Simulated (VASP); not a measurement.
BeB2C2:

```xyz
20
Lattice="5.4340 0.0000 0.0000 0.0000 6.1330 0.0000 0.0000 0.0000 4.7015" Properties=species:S:1:pos:R:3 pbc="T T T"
Be    2.7170    4.8861    0.8633
Be    2.7170    1.2469    0.8633
Be    0.0000    4.3135    3.8382
Be    0.0000    1.8196    3.8382
B     0.0000    3.0665    2.2500
B     4.0664    3.0665    4.6628
B     0.0000    0.0000    2.3474
B     2.7170    0.0000    2.4515
B     1.3676    3.0665    4.6628
B     1.3494    0.0000    0.0387
B     2.7170    3.0665    2.3541
B     4.0845    0.0000    0.0387
C     1.3956    0.0000    1.5977
C     4.0384    0.0000    1.5977
C     4.1126    3.0665    3.1038
C     2.7170    3.0665    0.7804
C     0.0000    0.0000    3.9210
C     2.7170    0.0000    4.0213
C     1.3214    3.0665    3.1038
C     0.0000    3.0665    0.6802
```

The cell comes from a database or a generator and needn't be the stable form of this composition.

Base run:

- Program: VASP 6.6.1
- Functional: r2SCAN
- Potentials or basis: VASP PAW PBE potentials, release 64 (Be, B, C)
- Cutoff: 520 eV
- k mesh: 5 × 5 × 6
- Occupations: fermi-dirac, width 0.02 eV
- Spin: no spin polarisation

Its results: band gap on the k mesh 0.66 eV, indirect (least direct gap 1.00 eV); pressure -1.7 GPa; largest force 0.127 eV/Å.

Q: The run is repeated on the same cell with these changes: functional from r2SCAN to PBE. What comes out?

A: Band gap on the k mesh 0.42 eV, indirect (least direct gap 0.74 eV); pressure 0.0 GPa; largest force 0.036 eV/Å.

r2SCAN gives the wider gap, since meta-GGAs in the generalised Kohn-Sham scheme recover part of the derivative discontinuity.

Caveats: an odd mesh through Γ misses points on the zone boundary, where band edges often lie; the PAW data sets were made with another functional, which shifts forces and pressure a little (some runs).

Cost: of two timed runs behind this (inputs of 20 atoms), the shorter needed 3.6 min of wall time and the longer 12 min, on one MPI rank of Intel Xeon 6975P-C (Granite Rapids). Launch command: `mpirun -np 1 vasp_std > vasp.out`. The hosts were shared with other jobs.
